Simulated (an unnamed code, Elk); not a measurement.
## Bands of ZnS

```
Zn S
1.0
     3.81100    0.00000    0.00000
    -1.90550    3.30042    0.00000
     0.00000    0.00000    6.23400
Zn S
2 2
Direct
  0.33333 0.66667 0.00000
  0.66667 0.33333 0.50000
  0.33333 0.66667 0.38500
  0.66667 0.33333 0.88500
```

Atom numbers follow the list: Zn1, Zn2, S3, S4.

The conventional cell has a = 3.811 Å, b = 3.811 Å, c = 6.234 Å, α = 90.00°, β = 90.00°, γ = 120.00°. Zn (atom 1) has 4 S at 2.31 to 2.40 Å as nearest neighbours. S (atom 3) is surrounded by 4 Zn at 2.31 to 2.40 Å.

The cell is COD entry 9008878, as deposited and not checked against the literature; nothing was relaxed. It differs from other determinations.

Computed with DFT, PBE, all-electron APW+lo, Dirac cores, scalar-relativistic bands in Elk 11.2.3 with local patches.

Sampling and basis: a Γ-centred 7×7×4 k mesh, Fermi–Dirac smearing of 0.0136 eV, R·Kmax = 8 on the mean sphere radius, lmax = 10, no spin polarisation; local orbitals for empty d or f shells were added to the species files; the unnamed code's LAPW agrees with Elk's plain run of this crystal within 0.15 eV in the gap (where the two part, Elk's levels and gaps are left out).

Points in fractions of the reciprocal vectors of this cell: Γ (0, 0, 0), M (0.5, 0, 0), K (0.333, 0.333, 0), A (0, 0, 0.5), L (0.5, 0, 0.5), H (0.333, 0.333, 0.5). The path joins them by straight lines in the order Γ–M–K–Γ–A–L–H–A–L; legs that retrace an earlier one aren't tabulated. Energies are in eV from the top of the valence band.

Q: List the levels at M between -5 and 5 eV.

A: -4.82, -4.22, -3.15, -2.25, -1.56, -0.98, 3.61, 4.26.

Q: List the levels at H between -5 and 5 eV.

A: -4.77 (×2), -3.11 (×2), -1.25 (×2), 4.53 (×2).

Q: List the levels at L between -5 and 5 eV.

A: -4.90 (×2), -1.66 (×2), -1.53 (×2), 3.61 (×2).

Q: What is the band gap?

A: 2.24 eV, direct at Γ.

Q: What is the character of the state at the top of the valence band on the path?

A: S p 52 %, Zn d 12 % inside the spheres, with 35 % between them (or in higher l).

Q: What is the character of the state at the bottom of the conduction band on the path?

A: S s 28 %, Zn s 23 % inside the spheres, with 48 % between them (or in higher l).

Wall time with 4 atoms in the input: unnamed code, 73 s on one thread of Intel Xeon Platinum 8488C (Sapphire Rapids). Time covers all that its run computed. The hosts were shared, and the unnamed code was a development build.
